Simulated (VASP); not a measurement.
BiClO:

```
Bi Cl O
1.0
     3.88551    0.00000    0.00000
     0.00000    3.88551    0.00000
     0.00000    0.00000    7.34890
Bi Cl O
2 2 2
Direct
  0.00000 0.50000 0.67096
  0.50000 0.00000 0.32904
  0.50000 0.00000 0.85280
  0.00000 0.50000 0.14720
  0.50000 0.50000 0.50000
  0.00000 0.00000 0.50000
```

- Program: VASP 6.6.1
- Task: relaxation of cell and atoms
- Functional: revPBE
- Dispersion: D3(BJ)
- Potentials or basis: VASP PAW PBE potentials, release 64 (Bi_d, Cl, O)
- Cutoff: 600 eV
- k mesh: 7 × 7 × 4
- Occupations: fermi-dirac, width 0.05 eV
- Spin: no spin polarisation

At the start: pressure 1.4 GPa; volume 18.49 Å³/atom.

Q: Where does the relaxation end?

A: Over 12 steps the energy falls by 3.1 meV/atom and the volume is 18.45 Å³/atom (-0.2 %); space group P4/nmm (No. 129, to 0.05 Å).

Step by step:
```csv
step,energy change (eV),largest force (eV/Å),pressure (GPa),volume (Å³)
1,0.0000,0.4825,1.39,110.95
2,-0.0042,0.2205,-1.60,113.55
3,-0.0124,0.0884,-0.28,112.37
4,-0.0140,0.0507,-0.17,112.00
5,-0.0152,0.0914,0.22,110.88
6,-0.0154,0.0804,0.12,111.19
7,-0.0167,0.0691,0.06,111.08
8,-0.0183,0.0333,-0.07,110.74
9,-0.0183,0.0357,-0.06,110.76
10,-0.0185,0.0220,0.12,110.60
11,-0.0185,0.0208,0.11,110.61
12,-0.0186,0.0111,0.00,110.73
```

Final structure:
```yaml
crystal:
  lattice:
    - [3.90922, 0.00000, 0.00000]
    - [0.00000, 3.90922, 0.00000]
    - [0.00000, 0.00000, 7.24574]
  atoms:
    - { symbol: Bi, position: [0.00000, 0.50000, 0.67563] }
    - { symbol: Bi, position: [0.50000, 0.00000, 0.32437] }
    - { symbol: Cl, position: [0.50000, 0.00000, 0.85694] }
    - { symbol: Cl, position: [0.00000, 0.50000, 0.14306] }
    - { symbol: O, position: [0.50000, 0.50000, 0.50000] }
    - { symbol: O, position: [0.00000, 0.00000, 0.50000] }
```

The cell as given is a measured one (18.49 Å³/atom); revPBE+D3(BJ) puts the equilibrium volume -0.2 % from it, thermal expansion not counted.

Caveat: the PAW data sets were made with another functional, which shifts forces and pressure a little.

Cost: the revPBE+D3(BJ) cell relaxation behind this (6 atoms in its input) took 9.2 min of wall time on one MPI rank of AMD EPYC 9R14 (Zen 4). Command: `mpirun -np 1 vasp_std > vasp.out`. The host was shared with other jobs, which can slow a run.
